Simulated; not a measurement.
**VP: levels along high-symmetry lines**

```xyz
4
Lattice="3.1800 0.0000 0.0000 -1.5900 2.7540 0.0000 0.0000 0.0000 6.2200" Properties=species:S:1:pos:R:3 pbc="T T T"
V     0.0000    0.0000    0.0000
V     0.0000    0.0000    3.1100
P     0.0000    1.8360    1.5550
P     1.5900    0.9180    4.6650
```

Atoms are numbered in the order listed.

The cell is COD entry 9008921, as deposited and not checked against the literature; nothing was relaxed.

These are results of DFT, PBE, all-electron LAPW, scalar-relativistic, not measurements.

Numerical set-up: a Γ-centred 13×13×6 k mesh, Fermi–Dirac smearing of 0.08 eV, basis error target 1 meV/atom, spin-polarised from start moments V1 1.5, V2 1.5 μB (the moments died away, and the run ended non-magnetic).

Points in fractions of the reciprocal vectors of this cell: Γ (0, 0, 0), M (0.5, 0, 0), K (0.333, 0.333, 0), A (0, 0, 0.5), L (0.5, 0, 0.5), H (0.333, 0.333, 0.5). The path joins them by straight lines in the order Γ–M–K–Γ–A–L–H–A–L; legs that retrace an earlier one aren't tabulated. Energies are in eV from the Fermi level.

(1) Metal or insulator at this level of theory?

(2) Tabulate bands 23 to 29, counted from the lowest band of the run, along the path.

Results:

(1) No gap opens: metallic or semimetallic.

(2) 
| k (1/Å) | point | band 23 | band 24 | band 25 | band 26 | band 27 | band 28 | band 29 |
| --- | --- | --- | --- | --- | --- | --- | --- | --- |
| 0.00 | Γ | -0.49 | -0.49 | -0.42 | -0.24 | -0.24 | 1.01 | 1.01 |
| 0.29 |  | -1.73 | -0.92 | -0.54 | -0.30 | 0.19 | 0.96 | 1.68 |
| 0.57 |  | -2.41 | -1.68 | -0.76 | -0.10 | 0.16 | 0.93 | 1.67 |
| 0.86 |  | -2.72 | -1.93 | -0.56 | -0.53 | 0.38 | 1.28 | 1.73 |
| 1.14 | M | -2.86 | -2.10 | -0.86 | -0.34 | 0.38 | 1.45 | 1.59 |
| 1.31 |  | -2.89 | -2.53 | -0.80 | -0.17 | 0.37 | 1.39 | 1.65 |
| 1.47 |  | -3.38 | -2.97 | -0.63 | 0.19 | 0.27 | 1.24 | 1.80 |
| 1.63 |  | -3.54 | -3.06 | -0.38 | 0.06 | 0.62 | 1.09 | 1.55 |
| 1.80 | K | -3.66 | -3.10 | -0.15 | -0.15 | 1.01 | 1.01 | 1.22 |
| 2.13 |  | -3.60 | -2.89 | -0.35 | 0.11 | 0.12 | 1.23 | 1.76 |
| 2.46 |  | -2.63 | -2.15 | -0.76 | -0.15 | 0.29 | 0.90 | 1.83 |
| 2.79 |  | -1.91 | -0.98 | -0.76 | -0.23 | 0.18 | 0.94 | 1.76 |
| 3.12 | Γ | -0.49 | -0.49 | -0.42 | -0.24 | -0.24 | 1.01 | 1.01 |
| 3.24 |  | -0.61 | -0.61 | -0.33 | -0.20 | -0.20 | 0.89 | 0.89 |
| 3.37 |  | -0.91 | -0.91 | -0.11 | -0.11 | -0.11 | 0.68 | 0.68 |
| 3.50 |  | -1.26 | -1.26 | 0.04 | 0.04 | 0.20 | 0.45 | 0.45 |
| 3.62 | A | -1.61 | -1.61 | 0.23 | 0.23 | 0.23 | 0.23 | 0.57 |
| 3.91 |  | -1.61 | -1.61 | -0.15 | -0.15 | 0.22 | 0.22 | 1.11 |
| 4.19 |  | -1.75 | -1.75 | -0.85 | -0.85 | 0.46 | 0.46 | 1.65 |
| 4.48 |  | -1.99 | -1.99 | -1.22 | -1.22 | 1.07 | 1.07 | 1.80 |
| 4.76 | L | -2.10 | -2.10 | -1.23 | -1.23 | 1.51 | 1.51 | 1.90 |
| 4.93 |  | -2.49 | -2.49 | -1.03 | -1.03 | 1.49 | 1.49 | 1.91 |
| 5.09 |  | -3.24 | -3.24 | -0.77 | -0.77 | 1.52 | 1.52 | 1.79 |
| 5.26 |  | -3.55 | -3.55 | -0.59 | -0.59 | 1.56 | 1.56 | 1.70 |
| 5.42 | H | -3.57 | -3.57 | -0.52 | -0.52 | 1.49 | 1.49 | 1.84 |
| 5.75 |  | -3.36 | -3.36 | -0.66 | -0.66 | 1.13 | 1.13 | 1.88 |
| 6.08 |  | -2.33 | -2.33 | -0.58 | -0.58 | 0.33 | 0.33 | 1.97 |
| 6.41 |  | -1.66 | -1.66 | -0.16 | -0.16 | 0.14 | 0.14 | 1.25 |
| 6.74 | A | -1.61 | -1.61 | 0.23 | 0.23 | 0.23 | 0.23 | 0.57 |

The run behind this (4 atoms in its input) took 2.1 min (wall time) on one thread (processor not recorded). The program was a development build.
